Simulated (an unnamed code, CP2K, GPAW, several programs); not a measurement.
# Many methods on one cell: MgCO₃ (R-3c)

A 10-atom cell of MgCO₃ started from a crystallographic database, relaxed with r2SCAN in the unnamed code, was computed with several methods. The symmetry is R-3c (No. 167, trigonal); a = 4.636 Å, c = 14.949 Å in the conventional setting, 9.28 Å³ an atom. Around Mg lie 6 O at 2.10 Å; around C lie 3 O at 1.28 Å; around O lie 1 C at 1.28 Å and 2 Mg at 2.10 Å. No spin polarisation and no zero-point or thermal motion.

```cif
data_structure
_symmetry_space_group_name_H-M 'R-3c:H'
_symmetry_Int_Tables_number 167
_cell_length_a 4.6361
_cell_length_b 4.6361
_cell_length_c 14.9492
_cell_angle_alpha 90.000
_cell_angle_beta 90.000
_cell_angle_gamma 120.000
_cell_volume 278.26
loop_
_atom_site_label
_atom_site_type_symbol
_atom_site_symmetry_multiplicity
_atom_site_Wyckoff_symbol
_atom_site_fract_x
_atom_site_fract_y
_atom_site_fract_z
_atom_site_occupancy
Mg1 Mg 6 b 0.00000 0.00000 0.50000 1
C1 C 6 a 0.33333 0.66667 0.41667 1
O1 O 18 e 0.61038 0.66667 0.41667 1
```

Gaps and times are for a single point on this cell; volume and bulk modulus come from each method's own relaxation or energy curve at fixed shape, which is too stiff where a cell has free coordinates or axes. Times are rough, from shared hosts (Arm Neoverse V2), and each method has its own mesh and cell size. A double dagger marks a value from a curve with shape and coordinates held. Gaps from k meshes are read at a limited set of points (mesh, symmetry points, PBE's band edges), so each method's own least gap may be somewhat smaller. Minimal bases can be far off for gaps. GLLB-SC's gap includes the derivative discontinuity. d marks a direct gap, i an indirect one (no mark: not told apart), a dash a value that wasn't computed or didn't pass its checks.

| method | kind | gap (eV) | own volume (Å³/atom) | bulk modulus (GPa) | atoms computed | processor time |
| --- | --- | --- | --- | --- | --- | --- |
| light PBE (260 eV and a coarse mesh) | light plane-wave | 5.16 i | – | – | 10 | 2.3 s |
| PBE | semilocal | 5.12 i | 9.65 | 183‡ | 10 | 8 s |
| r2SCAN | semilocal | 5.82 i | 9.28 | 203‡ | 10 | 18 s |
| PBE/SZV (CP2K) | small basis | 4.52 i | – | – | 10 | – |
| PBE/DZVP (CP2K) | small basis | 5.18 i | – | – | 10 | – |
| GLLB-SC (GPAW) | model potential | 8.60 | – | – | 10 | – |

Against r2SCAN (5.82 eV) and with closed or daggered gaps left aside, the nearest gap at the points sampled is that of PBE/DZVP (CP2K) (-0.64 eV) and the farthest that of GLLB-SC (GPAW) (+2.78 eV). r2SCAN is only a yardstick of convenience: semilocal gaps usually lie below measured ones, which GLLB-SC and hybrids aim to mend.
